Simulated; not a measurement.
Crystal: CdI2.

```
I Cd
1.0
     4.24400    0.00000    0.00000
    -2.12200    3.67541    0.00000
     0.00000    0.00000    6.85900
I Cd
2 1
Direct
  0.66667 0.33333 0.75080
  0.33333 0.66667 0.24920
  0.00000 0.00000 0.00000
```

Program: an electronic-structure code. Alike in all runs: potentials or basis built-in PAW; no spin polarisation; cell as given. Hardware: 2 threads of Intel(R) Xeon(R) Processor @ 2.70GHz, on a shared host.

Task: Order these runs on this cell by their wall time, lowest first.
A. task band structure; level r2SCAN; k mesh 7 × 7 × 4; cutoff (eV) 500; smearing fermi-dirac 0.05 eV; points for each segment of the path 14
B. task band structure; level LDA; k mesh 7 × 7 × 4; cutoff (eV) 420; smearing fermi-dirac 0.05 eV; points for each segment of the path 14
C. task Born charges and dielectric tensor; level PBE; k mesh 6 × 6 × 4; cutoff (eV) 420; smearing fixed

Result: B (12 s), A (30 s), C (150 s).
